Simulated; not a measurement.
The system is CrCuSe2.

```
CELL_PARAMETERS angstrom
1.83800 1.06117 6.45667
-1.83800 1.06117 6.45667
0.00000 -2.12234 6.45667
ATOMIC_POSITIONS crystal
Se 0.26100 0.26100 0.26100
Se 0.73900 0.73900 0.73900
Cu 0.85600 0.85600 0.85600
Cr 0.00000 0.00000 0.00000
```

Base run:

- Program: an electronic-structure code
- Functional: PBEsol
- Potentials or basis: built-in PAW
- Cutoff: 420 eV
- Density cutoff: 1680 eV
- k mesh: 9 × 9 × 9
- Occupations: fermi-dirac, width 0.05 eV
- Spin: collinear spin, ferromagnetic start
- Starting moments: [0.0, 0.0, 0.6, 3.0] μB

Its results: band gap on the k mesh 0.10 eV, indirect (least direct gap 0.45 eV); pressure -2.7 GPa; net moment 3.00 μB per cell; site moments Se -0.03, -0.07; Cu -0.01; Cr +2.81 μB; largest force 0.807 eV/Å.

**Question.** The run is repeated on the same cell with these changes: functional from PBEsol to r2SCAN; cutoff from 420 eV to 500 eV; density cutoff from 1680 eV to 2000 eV. What comes out?

**Answer.** Band gap on the k mesh 0.26 eV, indirect (least direct gap 0.91 eV); pressure 0.9 GPa; net moment 3.00 μB per cell; site moments Se -0.05, -0.09; Cu -0.02; Cr +2.93 μB; largest force 0.936 eV/Å.

r2SCAN gives the wider gap, since meta-GGAs in the generalised Kohn-Sham scheme recover part of the derivative discontinuity.

Caveats: the k mesh misses the band edges, so the gap on the mesh is wider than the one along the path; only a ferromagnetic start was run, and an antiferromagnetic order may lie lower in energy; the PAW data sets come from PBE, with cores solved anew for the run's functional, which leaves a small shift of forces and pressure; the magnetic or orbital state may not be the lowest (some runs).

Not every run made on this cell is shown here.

Wall-clock times with 4 atoms in the input: PBEsol band structure, 46 s on 2 threads of Intel Xeon 6975P-C (Granite Rapids); r2SCAN band structure, 3.2 min on 2 threads of AMD EPYC 7R43 (Zen 3). Launch command: `dft run input.yaml --threads 2 --pin off --max-ram 5632MiB --backend cpu --events-out ev --progress --plain --runs-dir out`. Each time covers all that its run computed. The hosts were shared, and the program was a development build.
